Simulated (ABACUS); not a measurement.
# FeO (R-3m) in ABACUS: a series of runs

Runs on FeO. Level: PBE. Tasks: equation of state.

All numbers are computed with ABACUS 3.10.1; they aren't measurements. Logs are shortened: lines on timing, memory, paths and dates and some standing lists are left out, and cuts for length are marked.

## 1. Starting point

It takes space group R-3m (No. 166, trigonal). The conventional cell has a = 3.035 Å, b = 3.035 Å, c = 7.547 Å, α = 90.00°, β = 90.00°, γ = 120.00°. Fe (site symmetry -3m) has 6 O at 2.16 Å as nearest neighbours. Around O (site symmetry -3m) lie 6 Fe at 2.16 Å.

## 2. Equation of state, PBE, collinear spin, ferromagnetic start, 9.43 Å³/atom (volume scaled by 0.94)

The input, run_abacus.py:

```python
"""ABACUS run from a structure file: ASE reads it, the script writes STRU, KPT and INPUT."""
import re
import subprocess
from ase.io import read
from ase.units import Bohr

atoms = read("FeO.cif")
atoms = atoms[(-atoms.numbers).argsort(kind="stable")]  # ABACUS lists atoms element by element
pseudo = {'Fe': 'Fe.upf', 'O': 'O.upf'}
orbital = {'Fe': 'Fe_confined-atom_7au_2s1p1d.orb', 'O': 'O_confined-atom_6au_1s1p.orb'}
magmoms = [3.0, 0.0]
kmesh = [8, 8, 8]
params = {
    'suffix': 'FeO',
    'calculation': 'scf',
    'basis_type': 'lcao',
    'pseudo_dir': './',
    'orbital_dir': './',
    'symmetry': 1,
    'dft_functional': 'pbe',
    'ecutwfc': 100,
    'pseudo_rcut': 7,
    'nspin': 2,
    'nbands': 14,
    'ks_solver': 'genelpa',
    'smearing_method': 'fd',
    'smearing_sigma': 0.00367493,
    'scf_thr': 1e-07,
    'scf_nmax': 100,
    'mixing_type': 'broyden',
    'mixing_beta': 0.4,
    'cal_force': 1,
    'cal_stress': 1,
    'out_mul': 1,
}

symbols = atoms.get_chemical_symbols()
elements = list(dict.fromkeys(symbols))
lines = ["ATOMIC_SPECIES"] + [f"{e} {atoms.get_masses()[symbols.index(e)]:.4f} {pseudo[e]}" for e in elements]
if orbital:
    lines += ["", "NUMERICAL_ORBITAL"] + [orbital[e] for e in elements]
lines += ["", "LATTICE_CONSTANT", f"{1 / Bohr:.10f}", "", "LATTICE_VECTORS"]
lines += [" ".join(f"{x:.10f}" for x in v) for v in atoms.cell]
lines += ["", "ATOMIC_POSITIONS", "Direct"]
for e in elements:
    lines += ["", e, "0.0", str(symbols.count(e))]
    for i, p in enumerate(atoms.get_scaled_positions(wrap=False)):
        if symbols[i] == e:
            mag = "" if magmoms is None else " mag " + " ".join(str(x) for x in (magmoms[i] if isinstance(magmoms[i], list) else [magmoms[i]]))
            lines.append(" ".join(f"{x:.10f}" for x in p) + " 1 1 1" + mag)
open("STRU", "w").write("\n".join(lines) + "\n")
open("KPT", "w").write("K_POINTS\n0\nGamma\n%d %d %d 0 0 0\n" % tuple(kmesh))
open("INPUT", "w").write("INPUT_PARAMETERS\n" + "".join(f"{k:<20s}{v}\n" for k, v in params.items()))

done = subprocess.run(['mpirun', '-np', '4', 'abacus'])
if done.returncode:
    raise SystemExit(done.returncode)
log = open("OUT.FeO/running_scf.log").read()
print("final energy (eV):", re.findall(r"FINAL_ETOT_IS (\S+)", log))
```

The input, FeO.cif:

```cif
data_FeO
_cell_length_a 3.00341288
_cell_length_b 3.00341288
_cell_length_c 3.00341288
_cell_angle_alpha 59.33998110
_cell_angle_beta 59.33998110
_cell_angle_gamma 59.33998098
_space_group_name_H-M_alt 'P1'
_space_group_name_Hall 'P 1'
_space_group_IT_number 1
loop_
_space_group_symop_operation_xyz
'x,y,z'
loop_
_atom_site_label
_atom_site_type_symbol
_atom_site_symmetry_multiplicity
_atom_site_Wyckoff_symbol
_atom_site_fract_x
_atom_site_fract_y
_atom_site_fract_z
_atom_site_occupancy
Fe1 Fe 1 a 0.0000000000 0.0000000000 0.0000000000 1
O1 O 1 a 0.5000000000 0.5000000000 0.5000000000 1
```

Potentials or basis: PseudoDojo NC SR 0.4.1 PBE standard, SZ LCAO (the cutoffs set its grid).

On the command line:

```console
OMP_NUM_THREADS=1 python run_abacus.py > log
```

running log:

```text
ABACUS v3.10.1

               Atomic-orbital Based Ab-initio Computation at UStc

 ------------------------------------------------------------------------------------

 READING GENERAL INFORMATION
                           global_out_dir = OUT.FeO/
                           global_in_card = INPUT
                               pseudo_dir = ./
                              orbital_dir = ./
                                    DSIZE = 4
                                    GSIZE = 1

 READING UNITCELL INFORMATION
                                    ntype = 2
                  lattice constant (Bohr) = 1.88973
              lattice constant (Angstrom) = 1

 READING ATOM TYPE 1
                               atom label = Fe
                      L=0, number of zeta = 2
                      L=1, number of zeta = 1
                      L=2, number of zeta = 1
             number of atom for this type = 1
               magnetization of element 1 = 3

 READING ATOM TYPE 2
                               atom label = O
                      L=0, number of zeta = 1
                      L=1, number of zeta = 1
             number of atom for this type = 1
               magnetization of element 2 = 0

                        TOTAL ATOM NUMBER = 2
DIRECT COORDINATES
    atom                   x                   y                   z     mag                  vx                  vy                  vz
taud_Fe1            0.0000000000        0.0000000000        0.0000000000  3.0000        0.0000000000        0.0000000000        0.0000000000
taud_O1            0.5000000000        0.5000000000        0.5000000000  0.0000        0.0000000000        0.0000000000        0.0000000000

                          Volume (Bohr^3) = 127.336
                             Volume (A^3) = 18.8693

 Lattice vectors: (Cartesian coordinate: in unit of a_0)
             +3.00341                  +0                  +0
             +1.53157            +2.58356                  +0
             +1.53157           +0.872529            +2.43176
 Reciprocal vectors: (Cartesian coordinate: in unit of 2 pi/a_0)
            +0.332955            -0.19738            -0.13888
                   -0           +0.387063            -0.13888
                   +0                  -0           +0.411224
 The esolver type has been set to : ksdft_lcao

                PAO radial cut off (Bohr) = 7

 Read in pseudopotential file is Fe.upf
                     pseudopotential type = NC
          exchange-correlation functional = PBE
                 nonlocal core correction = 1
                        valence electrons = 16
                                     lmax = 2
                           number of zeta = 4
                     number of projectors = 6
                           L of projector = 0
[... 5 lines left out ...]
                PAO radial cut off (Bohr) = 7

 Read in pseudopotential file is O.upf
[... 218 lines left out ...]
             meshcell numbers in big cell = [ 5, 5, 5 ]
                        extended fft grid = [ 13, 13, 13 ]
                dimension of extened grid = [ 35, 35, 35 ]
                            UnitCellTotal = 125
              Atom number in sub-FFT-grid = 2
    Local orbitals number in sub-FFT-grid = 14
                                ParaV.nnr = 4417
                                 init_chg = atomic

 LCAO ALGORITHM --------------- ION=   1  ELEC=   1--------------------------------
          total magnetism (Bohr mag/cell) = 3.9947
       absolute magnetism (Bohr mag/cell) = 3.9947
                        nelec for spin up = 12.9974
                      nelec for spin down = 9.00265
[... 256 lines left out ...]
 Density error is 6.7505931823e-08
----------------------------------------------------------
     Energy           Rydberg                 eV
----------------------------------------------------------
 E_KohnSham     -283.4657195565      -3856.7489736385
 E_KS(sigma->0) -283.4649120751      -3856.7379872900
 E_Harris       -283.4657230121      -3856.7490206548
 E_band         -14.0338738229       -190.9406490046
 E_one_elec     -121.7594458428      -1656.6222487850
 E_Hartree      76.9396085895        1046.8170787074
 E_xc           -44.8069957844       -609.6304529297
 E_Ewald        -193.8372715560      -2637.2913779343
 E_entropy(-TS) -0.0016149629        -0.0219726968
 E_descf        0.0000000000         0.0000000000
 E_exx          0.0000000000         0.0000000000
 E_Fermi        1.3211036043         17.9745366665
----------------------------------------------------------

 charge density convergence is achieved
 final etot is -3856.7489736 eV
 EFERMI = 17.974536666 eV

 STATE ENERGY(eV) AND OCCUPATIONS    NSPIN == 2
SPIN UP :
 1/65 kpoint (Cartesian) = 0.0000 0.0000 0.0000 (535 pws)
       1       -70.7362     0.00195312
       2       -37.0932     0.00195312
       3       -37.0789     0.00195312
       4       -37.0789     0.00195312
       5       -3.76916     0.00195312
       6        13.8779     0.00195312
       7        13.9600     0.00195312
       8        13.9600     0.00195312
       9        14.1036     0.00195312
      10        14.2054     0.00195312
      11        14.2054     0.00195312
      12        14.2892     0.00195312
      13        14.2892     0.00195312
      14        17.5653     0.00195258
[... 66 lines left out ...]
       1       -70.7344      0.0117188
       2       -37.1003      0.0117188
       3       -37.0877      0.0117188
       4       -37.0834      0.0117188
       5       -3.49733      0.0117188
       6        11.6134      0.0117188
       7        13.1442      0.0117188
       8        13.2177      0.0117188
       9        13.7547      0.0117188
      10        14.3585      0.0117188
      11        14.9868      0.0117188
      12        15.0360      0.0117188
      13        15.5605      0.0117188
      14        19.3793    7.35997e-15

[... levels at 124 further k points ...]

-------------------------------------------------
 Total Magnetism (uB)
-------------------------------------------------
                        Fe1         3.3250338017
                         O1         0.3526373556
-------------------------------------------------

 correction force for each atom along direction 1 is -1.49188e-15
 correction force for each atom along direction 2 is 9.46508e-15
 correction force for each atom along direction 3 is -1.49171e-14
------------------------------------------------------------------------------------------
 TOTAL-FORCE (eV/Angstrom)
------------------------------------------------------------------------------------------
                       Fe1         0.0000000000         0.0000000000         0.0000000000
                        O1         0.0000000000         0.0000000000         0.0000000000
------------------------------------------------------------------------------------------

----------------------------------------------------------------
 TOTAL-STRESS (KBAR)
----------------------------------------------------------------
       235.4888760080         1.9313138619         1.3589067118
         1.9313138619       233.1990595578         0.7741636743
         1.3589067118         0.7741636743       232.6435118484
----------------------------------------------------------------
 TOTAL-PRESSURE: 233.777149 KBAR

 --------------------------------------------
 !FINAL_ETOT_IS -3856.7489736384586649 eV
 --------------------------------------------
```

INPUT:

```text
INPUT_PARAMETERS
suffix              FeO
calculation         scf
basis_type          lcao
pseudo_dir          ./
orbital_dir         ./
symmetry            1
dft_functional      pbe
ecutwfc             100
pseudo_rcut         7
nspin               2
nbands              14
ks_solver           genelpa
smearing_method     fd
smearing_sigma      0.00367493
scf_thr             1e-07
scf_nmax            100
mixing_type         broyden
mixing_beta         0.4
cal_force           1
cal_stress          1
out_mul             1
```

Run time: 11 s. Hardware: 4 MPI ranks of AMD EPYC 7R43 (Zen 3), shared host; peak memory 0.36 GiB.

These settings aren't checked as converged: the numbers below hold their error.

Results:

```
Free energy            : -3856.7490 eV
Pressure               : 23.4 GPa
Band gap on the k mesh : none (metal or under the smearing width)
Net moment             : 3.68 μB per cell
Absolute moment        : 3.68 μB per cell
Site moments           : Fe +3.33; O +0.35 μB
Mulliken charges       : Fe +0.86; O -0.86 e
```

Caveat: the atomic orbitals were generated for these runs and aren't a published set; Mulliken charges move with the basis; the basis of atomic orbitals isn't converged, which shifts pressures, moduli and gaps; a cell with one magnetic atom can't hold antiferromagnetic order, which such compounds often take; semilocal functionals often make such compounds metallic where correlation or magnetic order opens a gap, which also shifts bond lengths.

## 3. Equation of state, PBE, collinear spin, ferromagnetic start, 9.84 Å³/atom (volume scaled by 0.98)

run_abacus.py is that of step 2.

FeO.cif, as its differences from that of step 2:

```diff
@@ -1,8 +1,8 @@
 data_FeO
-_cell_length_a 3.00341288
-_cell_length_b 3.00341288
-_cell_length_c 3.00341288
-_cell_angle_alpha 59.33998110
-_cell_angle_beta 59.33998110
-_cell_angle_gamma 59.33998098
+_cell_length_a 3.04542409
+_cell_length_b 3.04542409
+_cell_length_c 3.04542409
+_cell_angle_alpha 59.33998109
+_cell_angle_beta 59.33998109
+_cell_angle_gamma 59.33998097
 _space_group_name_H-M_alt 'P1'
```

Potentials or basis: PseudoDojo NC SR 0.4.1 PBE standard, SZ LCAO (the cutoffs set its grid).

On the command line:

```console
OMP_NUM_THREADS=1 python run_abacus.py > log
```

It took 12 s on 4 MPI ranks of AMD EPYC 7R43 (Zen 3), shared host; peak memory 0.36 GiB.

These settings aren't checked as converged: the numbers below hold their error.

Results:

```yaml
Free_energy: -3856.8435 eV
Pressure: 14.4 GPa
Band_gap_on_the_k_mesh: none (metal or under the smearing width)
Net_moment: 3.81 μB per cell
Absolute_moment: 3.81 μB per cell
Site_moments: Fe +3.41; O +0.39 μB
Mulliken_charges: Fe +0.85; O -0.85 e
```

Caveat: the atomic orbitals were generated for these runs and aren't a published set; Mulliken charges move with the basis; the basis of atomic orbitals isn't converged, which shifts pressures, moduli and gaps; a cell with one magnetic atom can't hold antiferromagnetic order, which such compounds often take; semilocal functionals often make such compounds metallic where correlation or magnetic order opens a gap, which also shifts bond lengths.

## 4. Equation of state, PBE, collinear spin, ferromagnetic start, 10.24 Å³/atom (volume scaled by 1.02)

run_abacus.py is that of step 3.

FeO.cif, as its differences from that of step 3:

```diff
@@ -1,7 +1,7 @@
 data_FeO
-_cell_length_a 3.04542409
-_cell_length_b 3.04542409
-_cell_length_c 3.04542409
-_cell_angle_alpha 59.33998109
-_cell_angle_beta 59.33998109
+_cell_length_a 3.08630715
+_cell_length_b 3.08630715
+_cell_length_c 3.08630715
+_cell_angle_alpha 59.33998110
+_cell_angle_beta 59.33998110
 _cell_angle_gamma 59.33998097
```

On the command line:

```console
OMP_NUM_THREADS=1 python run_abacus.py > log
```

It took 11 s on 4 MPI ranks of AMD EPYC 7R43 (Zen 3), shared host; peak memory 0.36 GiB.

The run converged, but some of its settings lie outside the range that counts as converged, so its numbers aren't taken as properties of the crystal.

Results:

- Free energy: -3856.8952 eV
- Pressure: 6.5 GPa
- Band gap on the k mesh: none (metal or under the smearing width)
- Net moment: 3.86 μB per cell
- Absolute moment: 3.86 μB per cell
- Site moments: Fe +3.45; O +0.41 μB
- Mulliken charges: Fe +0.85; O -0.85 e

Caveat: the atomic orbitals were generated for these runs and aren't a published set; Mulliken charges move with the basis; the basis of atomic orbitals isn't converged, which shifts pressures, moduli and gaps; a cell with one magnetic atom can't hold antiferromagnetic order, which such compounds often take; semilocal functionals often make such compounds metallic where correlation or magnetic order opens a gap, which also shifts bond lengths.

## 5. Equation of state, PBE, collinear spin, ferromagnetic start, 10.64 Å³/atom (volume scaled by 1.06)

run_abacus.py is that of step 4.

FeO.cif, as its differences from that of step 4:

```diff
@@ -1,8 +1,8 @@
 data_FeO
-_cell_length_a 3.08630715
-_cell_length_b 3.08630715
-_cell_length_c 3.08630715
+_cell_length_a 3.12613486
+_cell_length_b 3.12613486
+_cell_length_c 3.12613486
 _cell_angle_alpha 59.33998110
 _cell_angle_beta 59.33998110
-_cell_angle_gamma 59.33998097
+_cell_angle_gamma 59.33998098
 _space_group_name_H-M_alt 'P1'
```

On the command line:

```console
OMP_NUM_THREADS=1 python run_abacus.py > log
```

Run time: 10 s. Hardware: 4 MPI ranks of AMD EPYC 7R43 (Zen 3), shared host; peak memory 0.36 GiB.

The run converged, but some of its settings lie outside the range that counts as converged, so its numbers aren't taken as properties of the crystal.

What came out:

* Free energy: -3856.9117 eV
* Pressure: 0.3 GPa
* Band gap on the k mesh: none (metal or under the smearing width)
* Net moment: 3.93 μB per cell
* Absolute moment: 3.93 μB per cell
* Site moments: Fe +3.50; O +0.43 μB
* Mulliken charges: Fe +0.84; O -0.84 e

Caveat: the atomic orbitals were generated for these runs and aren't a published set; Mulliken charges move with the basis; the basis of atomic orbitals isn't converged, which shifts pressures, moduli and gaps; a cell with one magnetic atom can't hold antiferromagnetic order, which such compounds often take; semilocal functionals often make such compounds metallic where correlation or magnetic order opens a gap, which also shifts bond lengths.

## 6. Equation of state, PBE, collinear spin, ferromagnetic start

Potentials or basis: PseudoDojo NC SR 0.4.1 PBE standard, SZ LCAO (the cutoffs set its grid).

This step only gathers the single runs of the series.

The run converged, but some of its settings lie outside the range that counts as converged, so its numbers aren't taken as properties of the crystal.

Results:

```
Equilibrium volume                        : 10.66 Å³/atom (rough: see the caveat)
Bulk modulus at fixed shape and positions : 151 GPa (rough)
```

Caveat: the atomic orbitals were generated for these runs and aren't a published set; the minimum lies near or beyond the end of the volumes run; the cell was scaled at fixed shape and fractional positions, which overstates the stiffness of a crystal with free parameters, most of all of layers and chains; the basis of atomic orbitals isn't converged, which shifts pressures, moduli and gaps.
